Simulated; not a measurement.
# MgV₂O₆, one structure, two calculations

Cell: a Materials Project structure (computed, not necessarily an observed phase), atoms as given.

```cif
data_MgV2O6
_symmetry_space_group_name_H-M 'P2_1'
_symmetry_Int_Tables_number 4
_cell_length_a 5.2170
_cell_length_b 4.8726
_cell_length_c 7.9763
_cell_angle_alpha 90.000
_cell_angle_beta 90.059
_cell_angle_gamma 90.000
loop_
_atom_site_label
_atom_site_type_symbol
_atom_site_symmetry_multiplicity
_atom_site_Wyckoff_symbol
_atom_site_fract_x
_atom_site_fract_y
_atom_site_fract_z
Mg Mg 2 a 0.6891 0.4367 0.7484
V3 V 2 a 0.2386 0.5138 0.5490
V5 V 2 a 0.7627 0.9596 0.9798
O7 O 2 a 0.9515 0.3086 0.9337
O9 O 2 a 0.4661 0.2428 0.5518
O11 O 2 a 0.5199 0.7403 0.0655
O13 O 2 a 0.0568 0.8165 0.4348
O15 O 2 a 0.7696 0.8449 0.7784
O17 O 2 a 0.2763 0.6256 0.7455
```

One atom of each set is listed.

First run. Level of theory: DFT, PBE, plane waves and PAW, scalar-relativistic, 420 eV cutoff, Γ-centred 4×4×3 k-points, Fermi–Dirac smearing 0.02 eV.

```tsv
site	V_zz (10²¹ V/m²)	η
Mg	0.79	0.76
V3	4.97	0.79
V5	4.43	0.90
O7	4.61	0.42
O9	4.33	0.27
O11	4.56	0.07
O13	4.85	0.40
O15	-1.82	0.36
O17	1.69	0.99
```

Second run. The same atoms and settings, except that the functional is r2SCAN and the cutoff is 500 eV.

Q: What does the second run give?

A: 

| site | V_zz | η | change of V_zz |
| --- | --- | --- | --- |
| Mg | 0.83 | 0.73 | +0.04 |
| V3 | 5.10 | 0.78 | +0.13 |
| V5 | 4.45 | 0.90 | +0.02 |
| O7 | 4.97 | 0.42 | +0.36 |
| O9 | 4.73 | 0.20 | +0.40 |
| O11 | 4.94 | 0.10 | +0.38 |
| O13 | 5.20 | 0.41 | +0.35 |
| O15 | -2.16 | 0.53 | -0.34 |
| O17 | 2.03 | 0.93 | +0.34 |

The largest change of V_zz is on O9, from 4.33 to 4.73. In per cent, |V_zz| changes by +5 on Mg, +1 to +3 on V, +7 to +20 on O (all sites that start above 0.5). Where |V_zz| stays above 0.1, η moves most on O15, from 0.36 to 0.53.

For the first run: At this cell the principal stresses reach 6 GPa in size with PBE, which can matter for small gradients. The largest force is 1.2 eV/Å, so the atoms aren't at the calculated equilibrium and relaxing them would move these values.
For the second run: At this cell the r2SCAN pressure is -10 GPa, so with r2SCAN the cell would shrink if it were relaxed. The entry's cell may itself be off. The largest force is 1.6 eV/Å, so the atoms aren't at the calculated equilibrium and relaxing them would move these values.

Run times: of two timed runs behind this (inputs of 18 atoms), the shorter needed 66 s of wall time and the longer 2.2 min, on one thread of Arm Neoverse V1. Launch command: `dft run input.yaml --threads 1 --pin off --max-ram 2560MiB --backend cpu --events-out ev --progress --plain --runs-dir out`. The hosts were shared with other jobs. The program was a development build.
